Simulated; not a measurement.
Calculated electrostatic potentials at the O nuclei for Ca₂Nb₂O₇

Cell: a Materials Project structure (computed, not necessarily an observed phase), atoms as given.

Space group Fd-3m:1 (No. 227); a = 10.5834 Å.

```csv
site,Wyckoff,site symmetry,x,y,z
Ca,16d,.-3m,0.3750,0.1250,0.8750
Nb,16c,.-3m,0.3750,0.6250,0.8750
O9,8b,-43m,0.0000,0.0000,0.5000
O11,48f,2.mm,0.5000,0.5000,0.8074
```

One atom of each set is listed; the run and its k-mesh use a cell of 22 atoms with edges of 7.48, 7.48, 7.48 Å.

Method: Kohn–Sham DFT, PBE, plane waves and PAW, scalar-relativistic, 420 eV cutoff, Γ-centred 4×4×4 k-points, Fermi–Dirac smearing 0.02 eV.

The potential at a nucleus is that of all electrons and the other nuclei. A higher potential binds the core electrons more strongly, so differences between sites of one element are the initial-state part of core-level shifts.

Q: Rank the O sites by the potential at the nucleus, lowest first, and give each against the lowest.
A. O9: 4 Ca at 2.29 Å
B. O11: 2 Nb at 2.00 Å, angle 138°; also 2 Ca at 2.69 Å

A: A (0.00 V), B (2.42 V).

The largest force is 0.3 eV/Å, so the atoms aren't at the calculated equilibrium and relaxing them would move these values.

The run behind this (22 atoms in its input) took 20 s of wall time on one thread of Intel Xeon 6975P-C (Granite Rapids). Command: `dft run input.yaml --threads 1 --pin off --max-ram 2560MiB --backend cpu --events-out ev --progress --plain --runs-dir out`. The host was shared with other jobs. The program was a development build.
